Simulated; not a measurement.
# GdPd3: energy of spin spirals, part 2 of 2

Aim: the energy of flat spin spirals in GdPd3 along Γ to M, by the generalised Bloch theorem, without spin-orbit coupling. The runs shown use PAW.

DFT PBE; a database cell (COD). Earlier steps stand in the parts before.

## Step 6: Spiral at 0.75 of the way from Γ to M, PAW

input.yaml reads:

```yaml
crystal:
  lattice:
    - [4.08, 0.0, 0.0]
    - [0.0, 4.08, 0.0]
    - [0.0, 0.0, 4.08]
  atoms:
    - { symbol: Gd, position: [0.0, 0.0, 0.0], spin: 6.9, spin_axis: [1.0, 0.0, 0.0] }
    - { symbol: Pd, position: [0.0, 0.5, 0.5] }
    - { symbol: Pd, position: [0.5, 0.0, 0.5] }
    - { symbol: Pd, position: [0.5, 0.5, 0.0] }
magnetization:
  noncollinear: true
  spin_spiral: { q: [0.375, 0.375, 0.0] }
kpoints:
  mp_grid: { grid: [8, 8, 8], shift: [0.5, 0.5, 0.0] }
scf:
  occupations: { method: fermi_dirac, width: 0.05 }
hamiltonian:
  xc: pbe
  pseudopotentials: { kind: paw }
output:
  eigenvalues: false
```

The run is started by

```bash
$ dft run input.yaml --threads 2 --pin off --max-ram 6144MiB --backend cpu --events-out ev --progress --plain --runs-dir out
```

The log of the run, cut to the lines that bear on the results:

```text
settings of this run that can trade accuracy for cost: output.eigenvalues: false. Do not mix this run's numbers with those of runs without the same settings; the input reference describes each key
[...]
Pseudopotentials: kind: paw
Pseudopotential: Gd, paw, valence charge 18, recommended cutoff 420 eV (normal)
Pseudopotential: Pd, paw, valence charge 18, recommended cutoff 420 eV (normal)
Functional definition: PBE
[...]
Crystal: 4 atoms, lattice volume = 67.917 Å³
Basis set: ecut = 420 eV, 1357 PW (Γ)
Bands: 88, of which v1, the nominal top of the filled ones, is band 72 counted from 1 (71 counted from 0)
Symmetry: 4 space group operations
k-points: 100 of 512
Spin spiral: q = (0.375, 0.375, 0) of the reciprocal vectors; moments are told in the frame that turns with it, a site's in that at the site
[...]
Starting moments: Σ|m| = 6.9 μB on 1 of 4 sites
[...]
SCF converged after 25 iterations
an eigenvalue changed by more than its tolerance at an iteration that met the thresholds in force, so the SCF went on 2 times, its first undamped step at iteration 23: the last check found none over its tolerance
Magnetization: |M| = 6.8359 μB,  M = (+6.8359, +0.0000, +0.0000) μB
Absolute magnetization: 7.0665 μB (∫|m|, with the PAW one-centre terms)
  site 0: m = (+6.9280, +0.0000, +0.0000) μB, |m| = 6.9280 μB  (R = 1.19 Å)
  site 1: m = (+0.0051, +0.0000, +0.0000) μB, |m| = 0.0051 μB  (R = 1.19 Å)
  site 2: m = (+0.0051, +0.0000, +0.0000) μB, |m| = 0.0051 μB  (R = 1.19 Å)
  site 3: m = (+0.0006, +0.0000, +0.0000) μB, |m| = 0.0006 μB  (R = 1.19 Å)
Free energy (F): -30254.091270 eV
[...]
E sigma→0 (E₀):  -30254.085756 eV
Entropy (-TS):   -0.011027 eV (-2.757 meV/atom)
Fermi energy:    18.794087 eV
[...]
settings of this run that can trade accuracy for cost: output.eigenvalues: false. Do not mix this run's numbers with those of runs without the same settings; the input reference describes each key
```

Run time: 7.6 min. Hardware: 2 threads of Arm Neoverse V1, shared host; peak memory 1.2 GiB.

Read from it: moment of the cell in the turning frame 6.84 μB; moments (x, y, z) Gd1 (6.93, 0.00, 0.00) μB.

## Step 7: Spiral at 1 of the way from Γ to M, PAW

input.yaml, as its differences from that of step 6:

```diff
@@ -12,5 +12,5 @@
   noncollinear: true
-  spin_spiral: { q: [0.375, 0.375, 0.0] }
+  spin_spiral: { q: [0.5, 0.5, 0.0] }
 kpoints:
-  mp_grid: { grid: [8, 8, 8], shift: [0.5, 0.5, 0.0] }
+  mp_grid: { grid: [8, 8, 8] }
 scf:
```

The run is started by

```bash
$ dft run input.yaml --threads 2 --pin off --max-ram 6144MiB --backend cpu --events-out ev --progress --plain --runs-dir out
```

The log of the run, cut to the lines that bear on the results:

```text
settings of this run that can trade accuracy for cost: output.eigenvalues: false. Do not mix this run's numbers with those of runs without the same settings; the input reference describes each key
[...]
[... 4 set-up lines as earlier in the session ...]
[...]
Crystal: 4 atoms, lattice volume = 67.917 Å³
Basis set: ecut = 420 eV, 1357 PW (Γ)
Bands: 88, of which v1, the nominal top of the filled ones, is band 72 counted from 1 (71 counted from 0)
[... 1 set-up line as earlier in the session ...]
k-points: 105 of 512
Spin spiral: q = (0.5, 0.5, 0) of the reciprocal vectors; moments are told in the frame that turns with it, a site's in that at the site
[...]
Starting moments: Σ|m| = 6.9 μB on 1 of 4 sites
[...]
SCF converged after 34 iterations
an eigenvalue changed by more than its tolerance at an iteration that met the thresholds in force, so the SCF went on 1 time: the last check found none over its tolerance
Magnetization: |M| = 6.6708 μB,  M = (+6.6708, +0.0000, +0.0000) μB
Absolute magnetization: 7.0604 μB (∫|m|, with the PAW one-centre terms)
  site 0: m = (+6.9285, +0.0000, +0.0000) μB, |m| = 6.9285 μB  (R = 1.19 Å)
  site 1: m = (+0.0000, -0.0000, +0.0000) μB, |m| = 0.0000 μB  (R = 1.19 Å)
  site 2: m = (+0.0000, -0.0000, +0.0000) μB, |m| = 0.0000 μB  (R = 1.19 Å)
  site 3: m = (-0.0000, +0.0000, +0.0000) μB, |m| = 0.0000 μB  (R = 1.19 Å)
Free energy (F): -30254.091615 eV
[...]
E sigma→0 (E₀):  -30254.086095 eV
Entropy (-TS):   -0.011040 eV (-2.760 meV/atom)
Fermi energy:    18.792276 eV
[...]
settings of this run that can trade accuracy for cost: output.eigenvalues: false. Do not mix this run's numbers with those of runs without the same settings; the input reference describes each key
```

Run time: 10 min. Hardware: 2 threads of Arm Neoverse V1, shared host; peak memory 1.2 GiB.

Result: moment of the cell in the turning frame 6.67 μB; moments (x, y, z) Gd1 (6.93, 0.00, 0.00) μB.

## Step 8: Exchange couplings and spin waves by the force theorem, PAW

input.yaml reads:

```yaml
crystal:
  lattice:
    - [4.08, 0.0, 0.0]
    - [0.0, 4.08, 0.0]
    - [0.0, 0.0, 4.08]
  atoms:
    - { symbol: Gd, position: [0.0, 0.0, 0.0], spin: 6.9 }
    - { symbol: Pd, position: [0.0, 0.5, 0.5] }
    - { symbol: Pd, position: [0.5, 0.0, 0.5] }
    - { symbol: Pd, position: [0.5, 0.5, 0.0] }
magnetization:
  spin_polarized: true
kpoints:
  mp_grid: { grid: [8, 8, 8] }
  band_path:
    path:
      - [0.0, 0.0, 0.0]
      - [0.0, 0.5, 0.0]
      - [0.5, 0.5, 0.0]
      - [0.0, 0.0, 0.0]
      - [0.5, 0.5, 0.5]
      - [0.0, 0.5, 0.0]
      - [0.5, 0.5, 0.5]
      - [0.5, 0.5, 0.0]
    npoints: 8
scf:
  occupations: { method: fermi_dirac, width: 0.05 }
hamiltonian:
  xc: pbe
  pseudopotentials: { kind: paw }
output:
  eigenvalues: false
  eigenstates:
    nscf_kmesh: { grid: [8, 8, 8] }
    top_band: c53
    exchange_couplings: { magnetic: [{ species: Gd }] }
```

The run is started by

```bash
$ dft run input.yaml --threads 2 --pin off --max-ram 6144MiB --backend cpu --events-out ev --progress --plain --runs-dir out
```

The log of the run, cut to the lines that bear on the results:

```text
settings of this run that can trade accuracy for cost: output.eigenvalues: false. Do not mix this run's numbers with those of runs without the same settings; the input reference describes each key
[...]
[... 4 set-up lines as earlier in the session ...]
[...]
Crystal: 4 atoms, lattice volume = 67.917 Å³
Basis set: ecut = 420 eV, 1357 PW (Γ)
Bands: 48, of which v1, the nominal top of the filled ones, is band 36 counted from 1 (35 counted from 0)
[... 2 set-up lines as earlier in the session ...]
Magnetic group: BNS 221.92 (UNI 1594), of the structure as read, at distance tolerance 4.1e-5 Å
k-points: 35 of 512
[...]
Exchange couplings: 0 of 2 parts done
Exchange couplings: 1 of 2 parts done
Exchange couplings: 0 of 3 parts done
Exchange couplings: 1 of 3 parts done
Exchange couplings: 2 of 3 parts done
SCF converged after 12 iterations
Magnetization: 7.0165 μB (39.5082 up, 32.4918 down)
Absolute magnetization: 7.0373 μB (∫|ρ↑−ρ↓|, with the PAW one-centre terms)
Spin contamination: 0.0398 ħ² per cell (⟨S²⟩ above its minimum at these occupations)
Per-site moments (μB) at R_I (Å): [(6.919374436693145, 1.1900607127369596), (0.0044345390116031025, 1.1900607127369596), (0.004434539011603705, 1.1900607127369596), (0.004434539011604708, 1.1900607127369596)]
Free energy (F): -30254.087375 eV
[...]
E sigma→0 (E₀):  -30254.081301 eV
Entropy (-TS):   -0.012147 eV (-3.037 meV/atom)
Fermi energy:    18.795167 eV
[...]
--- Band table (eV; the first three rows and the last of 70) ---
[...]
settings of this run that can trade accuracy for cost: output.eigenvalues: false. Do not mix this run's numbers with those of runs without the same settings; the input reference describes each key
```

It took 3.2 min on 2 threads of Arm Neoverse V1, shared host; peak memory 1.6 GiB.

exchange_couplings.tsv, first 14 rows:

```tsv
# site	partner	cell_1	cell_2	cell_3	displacement_x_ang	displacement_y_ang	displacement_z_ang	distance_ang	coupling_mev
# nscf_kmesh_grid = 8 8 8
# n_bands = 89
# mesh_fermi_ev = 1.8795167278112572e1
# occupation_method = fermi_dirac
# smearing_width_ev = 5e-2
# xc_rung = gga
# moments = constrained
# kernel_scale = 1.0000219087411812e0
# constrained_moments_mub = 6.917742227978526e0
# turning_moments_mub = 7.012993364463456e0
# rigid_open_turn_ev = -4.462061743883083e-3
# field_residual = 4.3092013338034095e-4
# moved_by_upper_bands = 3.517461963414323e-2
# mean_field_moved_by_upper_bands = 5.5827664485362506e-2
# mean_field_temperature_k = 1.359674369620522e1
0	0	-1	0	0	-4.079999999999998e0	0e0	0e0	4.079999999999998e0	-2.9714286259634093e-1
0	0	0	-1	0	0e0	-4.079999999999998e0	0e0	4.079999999999998e0	-2.9714286259634093e-1
0	0	0	0	-1	0e0	0e0	-4.079999999999998e0	4.079999999999998e0	-2.9714286259634065e-1
0	0	0	0	1	0e0	0e0	4.08e0	4.08e0	-2.971428625963402e-1
0	0	0	1	0	0e0	4.08e0	0e0	4.08e0	-2.9714286259634054e-1
0	0	1	0	0	4.08e0	0e0	0e0	4.08e0	-2.9714286259634054e-1
0	0	-1	-1	0	-4.079999999999998e0	-4.079999999999998e0	0e0	5.769991334482225e0	4.49568972188543e-3
0	0	-1	0	-1	-4.079999999999998e0	0e0	-4.079999999999998e0	5.769991334482225e0	4.495689721885281e-3
0	0	-1	0	1	-4.079999999999998e0	0e0	4.08e0	5.769991334482227e0	4.495689721884807e-3
0	0	-1	1	0	-4.079999999999998e0	4.08e0	0e0	5.769991334482227e0	4.495689721884816e-3
0	0	0	-1	-1	0e0	-4.079999999999998e0	-4.079999999999998e0	5.769991334482225e0	4.495689721885274e-3
0	0	0	-1	1	0e0	-4.079999999999998e0	4.08e0	5.769991334482227e0	4.4956897218848876e-3
0	0	0	1	-1	0e0	4.08e0	-4.079999999999998e0	5.769991334482227e0	4.495689721885287e-3
0	0	0	1	1	0e0	4.08e0	4.08e0	5.769991334482228e0	4.495689721884854e-3
```

magnons.tsv, first 8 rows:

```tsv
# q_1	q_2	q_3	n_points	least_cost_mev	mode	energy_mev	sense
# nscf_kmesh_grid = 8 8 8
# whole_turn_by_bands_mev = 1.1808737327168558e2
# magnetic_atoms = 0
# least_rotation_mev = -4.871629472851063e0
# least_rotation_q_frac = 3.75e-1 3.75e-1 3.75e-1
# least_rotation_pattern = 1e0 0e0
0e0	0e0	0e0	1	0e0	1	0e0	1
0e0	0e0	1.25e-1	6	-1.4430584604103975e0	1	-8.230770430913145e-1	1
0e0	0e0	2.5e-1	6	-1.8899783296377848e0	1	-1.0779866635635305e0	1
0e0	0e0	3.75e-1	6	-2.3414556457063322e0	1	-1.3354957143242474e0	1
0e0	0e0	-5e-1	3	-2.2457722421054416e0	1	-1.2809207854011762e0	1
0e0	1.25e-1	1.25e-1	12	-2.060485005808972e0	1	-1.1752385315234724e0	1
0e0	1.25e-1	2.5e-1	24	-2.160347540162643e0	1	-1.2321971106430243e0	1
0e0	1.25e-1	3.75e-1	24	-2.4041417018306164e0	1	-1.3712499509912486e0	1
```

Result: total moment 7.02 μB; site moments Gd1 6.92, Pd2 0.00, Pd3 0.00, Pd4 0.00 μB; no gap.

## Step 9: All runs together

Free energies are per magnetic atom (1 in the cell), from each method's spiral at q = 0. Moments are those in the frame that turns with the spiral.

| run | method | energy from the method's reference (meV/magnetic atom) | total moment (μB) | largest site moment (μB) | cycles | time |
| --- | --- | --- | --- | --- | --- | --- |
| 0 of Γ–M, q = (0.000, 0.000, 0.000) | PAW | 0.0 | 7.02 | 6.92 | 33 | 2.7 min |
| 0.25 of Γ–M, q = (0.125, 0.125, 0.000) | PAW | -2.0 | 7.03 | 6.93 | 30 | 8.5 min |
| 0.5 of Γ–M, q = (0.250, 0.250, 0.000) | PAW | -2.6 | 6.95 | 6.93 | 23 | 7.3 min |
| 0.75 of Γ–M, q = (0.375, 0.375, 0.000) | PAW | -3.9 | 6.84 | 6.93 | 25 | 7.6 min |
| 1 of Γ–M, q = (0.500, 0.500, 0.000) | PAW | -4.2 | 6.67 | 6.93 | 34 | 10 min |

## Step 10: Outcome

This closing draws on all 2 parts.

| quantity | value |
| --- | --- |
| lowest of the spirals run (PAW) | 1 of Γ–M, -4.2 meV |
| energy at 1 of Γ–M (PAW) | -4.2 meV |

By PAW a spiral at 1 of Γ–M lies 4.2 meV a magnetic atom under q = 0, so at this level and mesh the ferromagnet isn't the lowest state. No U acts on the open f shell, so these are results of the method and may differ from the real material's. Other magnetic orders may lie lower; this is the state that the run reached. Spin-orbit coupling is left out, though the cell holds Gd; in elements this heavy it can shift bands and gaps by tenths of an eV. The k mesh (8×8×8) wasn't tested for convergence.
